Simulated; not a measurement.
CaTiO3 — field gradients at the nuclei

The cell is a Materials Project structure (computed, not necessarily an observed phase), atoms as given.

```xyz
20
Lattice="3.8063 -3.8464 0.0000 3.8063 3.8464 0.0000 0.0000 0.0000 7.6851" Properties=species:S:1:pos:R:3 pbc="T T T"
Ca    3.8063   -0.1108    1.9213
Ca    3.8063    0.1108    5.7638
Ca    3.8063    3.7624    1.9213
Ca    3.8063   -3.7624    5.7638
Ti    1.9031    1.9232    3.8425
Ti    1.9031    1.9232    0.0000
Ti    1.9031   -1.9232    3.8425
Ti    1.9031   -1.9232    0.0000
O     5.3663   -1.8835    1.9213
O     2.2463    1.8835    5.7638
O     2.2463   -1.8835    1.9213
O     5.3663    1.8835    5.7638
O     3.8063    1.6063    0.3383
O     3.8063   -1.6063    4.1809
O     3.8063   -1.6063    7.3468
O     3.8063    1.6063    3.5042
O     1.5663    0.0000    0.0000
O     6.0463    0.0000    3.8425
O     6.0463    0.0000    0.0000
O     1.5663    0.0000    3.8425
```

Atoms are numbered from 1 in the order listed; like atoms form one site, named after its first atom.

The numbers come from a DFT calculation (r2SCAN, plane waves and PAW, scalar-relativistic, 500 eV cutoff, Γ-centred 4×4×3 k-points, Fermi–Dirac smearing 0.02 eV).

C_Q = eQV_zz/h, which is 24.18 MHz for Q = 1 b and V_zz = 10²¹ V/m²; η = (V_xx − V_yy)/V_zz. Directions are in the Cartesian axes of the cell vectors above, for the atom listed; none is given where the gradient is under 0.02 or η is above 0.95.

Problem. What field gradients does the calculation give at each kind of site?

Solution. 

```csv
site,first atom,first shell,V_zz (10²¹ V/m²),η,"direction of V_zz (x, y, z)"
Ca1,1,4 O at 2.34–2.36 Å; also 8 O at 2.71–3.06 Å,-4.21,0.65,0.00 1.00 0.00
Ca3,3,10 O at 2.48–2.88 Å; also 2 O at 3.24 Å,-1.83,0.92,0.00 0.00 1.00
Ti,5,6 O at 1.95–1.96 Å,-0.27,0.51,0.51 0.62 0.60
O9,9,"2 Ti at 1.95 Å, 1 Ca at 2.36 Å; also 3 Ca at 2.57–3.06 Å",1.40,0.65,0.00 0.00 1.00
O13,13,"2 Ti at 1.96 Å, 1 Ca at 2.34 Å; also 3 Ca at 2.67–3.24 Å",-1.82,0.79,0.00 -0.70 0.71
O17,17,"2 Ti at 1.95 Å, angle 160°; also 4 Ca at 2.48–2.95 Å",1.33,0.20,0.00 0.99 -0.14
```

At O17 V_zz points along the line of its two bonds (within 8°).

Run time: the run behind this (20 atoms in its input) took 58 s on one thread of Arm Neoverse V2. Launch command: `dft run input.yaml --threads 1 --pin off --max-ram 2560MiB --backend cpu --events-out ev --progress --plain --runs-dir out`. The host was shared with other jobs. The program was a development build.
